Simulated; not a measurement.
Runs of the program on TiTe. It takes space group P6_3/mmc (No. 194, hexagonal). The conventional cell has a = 3.842 Å, b = 3.842 Å, c = 6.403 Å, α = 90.00°, β = 90.00°, γ = 120.00°. Te (site symmetry -6m2) is surrounded by 6 Ti at 2.74 Å. Around Ti (site symmetry -3m) lie 6 Te at 2.74 Å.

| task | level | spin | k mesh | smearing | points for each segment of the path | gap on the mesh (eV) | pressure (GPa) |
| --- | --- | --- | --- | --- | --- | --- | --- |
| single point | PBEsol | off | 8 × 8 × 4 | gaussian 0.02 eV | - | none | 3.4 |
| band structure | PBEsol | SOC, no magnetisation | 6 × 6 × 3 | fermi-dirac 0.05 eV | 14 | none | (a) |
| single point | RPBE | SOC, no magnetisation | 6 × 6 × 3 | gaussian 0.1 eV | - | none | 10.3 |
| single point | LDA | off | 8 × 8 × 4 | gaussian 0.1 eV | - | none | 0.6 |

Alike in all rows: potentials or basis built-in PAW; cell as given; cutoff (eV) 420.

Question: Fill in the values left out.

Answer: (a) 3.3.

Caveats: the PAW data sets come from PBE, with cores solved anew for the run's functional, which leaves a small shift of forces and pressure.

A k mesh can miss the band edges, and rows without SOC leave out spin-orbit coupling on Te.

A gap of «none» marks a metal or a gap under the smearing width.

Wall times with 4 atoms in the input: LDA single point, 2.6 s; PBEsol single point, 3.7 s; RPBE single point with spin-orbit coupling, 8.6 s; PBEsol band structure with spin-orbit coupling, 47 s. They ran on 2 threads of Intel Xeon Platinum 8175M (Skylake/Cascade Lake). Each time covers all that its run computed. The hosts were shared with other jobs. The program was a development build.
